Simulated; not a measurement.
# Random displacements in Ga2AsP

All numbers below come from an electronic-structure code, DFT r2SCAN, scalar-relativistic, plane waves, PAW. Cutoff 500 eV, Γ-centred 12×12×12 k-points, Gaussian smearing of 0.05 eV. No spin polarisation. Energies are free energies at this smearing, counted from the undisturbed cell; pressure is positive in compression.

The starting cell (relaxed at this level; it needn't be the usual structure):

```
Ga P As
1.0
     1.96483    1.13439    6.42050
    -1.96483    1.13439    6.42050
     0.00000   -2.26879    6.42050
Ga P As
2 1 1
Direct
  0.99761 0.99761 0.99761
  0.50248 0.50248 0.50248
  0.62505 0.62505 0.62505
  0.12486 0.12486 0.12486
```

The atoms are displaced (Å, in the unstrained cell):

```csv
atom,ux,uy,uz
Ga1,-0.192,-0.179,-0.322
Ga2,0.048,0.076,0.151
P3,0.451,0.020,0.199
As4,-0.307,0.082,-0.028
```

Strain (Voigt, engineering shear): (0.0423, 0.0592, -0.0294, 0.0338, 0.1679, -0.0701).

What are the energy change, the stress and the forces?

ΔE = 841.0 meV/atom; stress (xx, yy, zz, yz, xz, xy; compression positive) (7.87, 4.68, -0.13, -7.14, -8.14, 1.31) GPa.
```csv
atom,Fx (eV/Å),Fy,Fz
Ga1,3.23,-1.44,1.92
Ga2,-3.51,-2.76,1.26
P3,-3.74,1.63,-1.46
As4,4.02,2.57,-1.72
```

Cost: 1 run of about 2.3 core-minutes, on AMD EPYC 9R45 (Zen 5) (shared hosts).